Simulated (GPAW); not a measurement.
The system is Ir.

```
CELL_PARAMETERS angstrom
2.75138 0.00000 0.00000
-1.37569 2.38276 0.00000
0.00000 0.00000 4.46229
ATOMIC_POSITIONS crystal
Ir 0.33333 0.66667 0.25000
Ir 0.66667 0.33333 0.75000
```

This isn't the form of Ir at room conditions, which is fcc.

* Program: GPAW 26.7.0
* Task: relaxation of cell and atoms
* Functional: PBEsol
* Potentials or basis: PAW data sets generated in the run's folder for this functional
* Cutoff: 600 eV
* Basis: pw
* k mesh: 8 × 8 × 5
* Occupations: fermi-dirac, width 0.05 eV
* Spin: no spin polarisation

At the start: pressure -12.6 GPa; volume 14.63 Å³/atom.

Question: Where does the relaxation end?

Answer: Over 6 steps the energy falls by 21.4 meV/atom and the volume is 14.11 Å³/atom (-3.6 %); space group P6_3/mmc (No. 194, to 0.05 Å).

Step by step:
```
step  energy change (eV)  largest force (eV/Å)  pressure (GPa)  volume (Å³)
   1              0.0000                0.0000          -12.61        29.25
   2             -0.0380                0.0000           -4.35        28.54
   3             -0.0426                0.0000            0.29        28.18
   4             -0.0426                0.0000            0.03        28.20
   5             -0.0427                0.0000           -0.11        28.21
   6             -0.0428                0.0000           -0.06        28.21
```

Final structure:
```yaml
crystal:
  lattice:
    - [2.72209, 0.00000, 0.00000]
    - [-1.36104, 2.35740, 0.00000]
    - [0.00000, 0.00000, 4.39626]
  atoms:
    - { symbol: Ir, position: [0.33333, 0.66667, 0.25000] }
    - { symbol: Ir, position: [0.66667, 0.33333, 0.75000] }
```

Caveat: the real-space grid changes only in steps as the cell moves.

The PBEsol cell relaxation behind this (2 atoms in its input) took 86 s of wall time on one thread of Arm Neoverse V1. The host was shared with other jobs.
